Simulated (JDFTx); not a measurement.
Input of a JDFTx 1.7.0 (patched build) run:

Contents of HgS.in:

```
lattice \
    0.0000000000     5.2737815282     5.2737815282 \
    5.2737815282     0.0000000000     5.2737815282 \
    5.2737815282     5.2737815282     0.0000000000
coords-type Lattice
ion Hg    -0.0129160000     0.0057010000     0.0006570000 1
ion S      0.5042100000     0.4931330000     0.5037080000 1

ion-species pseudo/Hg.upf
ion-species pseudo/S.upf
elec-cutoff 33 264
elec-ex-corr gga-PBE
kpoint-folding 8 8 8
elec-smearing Fermi 0.0018374661
elec-n-bands 19
electronic-SCF nIterations 100 energyDiffThreshold 1e-09
electronic-minimize nIterations 30 energyDiffThreshold 1e-7
converge-empty-states yes
forces-output-coords Cartesian

dump-name run.$VAR
dump End Ecomponents EigStats BandEigs Kpoints Forces Stress ElecDensity Dtot KEdensity
```

Potentials or basis: PseudoDojo-SR-PBE-0.5-standard.

Launch:

```console
$ jdftx -c 1 -i HgS.in -o HgS.out
```

Predict the pressure.

-0.7 GPa.

Predict the band gap on the k mesh.

none (metal or under the smearing width).

Predict the Loewdin charges.

Hg +1.01; S -0.84 e.

What does it give for the largest force?

0.094 eV/Å.

Forces on the atoms (eV/Å):
```
Hg  -0.038  0.084  0.018
S    0.038 -0.084 -0.018
```

Caveat: the empty levels aren't tightly converged. The run has no spin-orbit coupling, so splittings on Hg are missing.

Time and hardware: the PBE single point behind this (2 atoms in its input) needed 8.1 min (wall time) on one thread of Intel Xeon Platinum 8488C (Sapphire Rapids). The host was shared, so the time is rough.
